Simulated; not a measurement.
Simulated. Plane-wave DFT: an element X is put into a periodic supercell of the crystal below and the atoms relax. X is one of the candidates, and is told by the neutral defect's formation energy over the elements (uncorrected), its moments where the run had spin, and its relaxed neighbours, eight at most.

```
cell
1.0
     4.8272    0.0000    0.0000
     0.0000    4.8272    0.0000
     0.0000    0.0000    3.2382
Sn O
2 4
Direct
  0.5000 0.5000 0.5000
  0.0000 0.0000 0.0000
  0.1934 0.8066 0.5000
  0.8066 0.1934 0.5000
  0.3066 0.3066 0.0000
  0.6934 0.6934 0.0000
```

| quantity | value |
| --- | --- |
| host atoms in supercell | 24 |
| functional | PBE |
| wave cutoff | 420 eV |
| k mesh | 3, 3, 3 |
| k shift | 0, 0, 0 mesh steps |
| gaussian smearing | 0.02 eV |
| start displacement | 0 angstrom |
| electrons started on | no chosen atoms |
| candidate elements | Na, Cl, Ca, Br, Zr, Hf |
| found formation energy | -5.25 eV |
| found largest move from host sites | 0.012 angstrom |

```
supercell vector  supercell times a (host cell vectors)  supercell times b (host cell vectors)  supercell times c (host cell vectors)
               A                                     -1                                      1                                      0
               B                                     -1                                     -1                                      0
               C                                      1                                      0                                      2
```

```tsv
change element	change kind	change place a (host cell vectors)	change place b (host cell vectors)	change place c (host cell vectors)
X	on Sn	-0.5	0.5	0.5
```

| found neighbour element | found neighbour distance (angstrom) |
| --- | --- |
| O | 2.091 |
| O | 2.091 |
| O | 2.097 |
| O | 2.097 |
| O | 2.097 |
| O | 2.097 |

**Question.** Which element is X?

**Answer.** Hf.

Caveats: the atoms kept the symmetry of the start, so a distorted state could lie lower; the supercell is small.

Timing: 4 timed runs behind this (inputs of 6 to 24 atoms) took 2.1 to 12 s of wall time each, on 8 threads of Arm Neoverse V1. Among them: PBE single point (24 atoms), 2.1 s; PBE cell relaxation (6 atoms), 8.7 s; PBE relaxation (24 atoms), 12 s. Launch command: `dft run input.yaml --threads 8 --pin off --max-ram 16384MiB --backend cpu --events-out ev --progress --plain --runs-dir out`. The times give a sense of scale, and aren't a controlled comparison. The machines were shared with other jobs. The program was a development build.
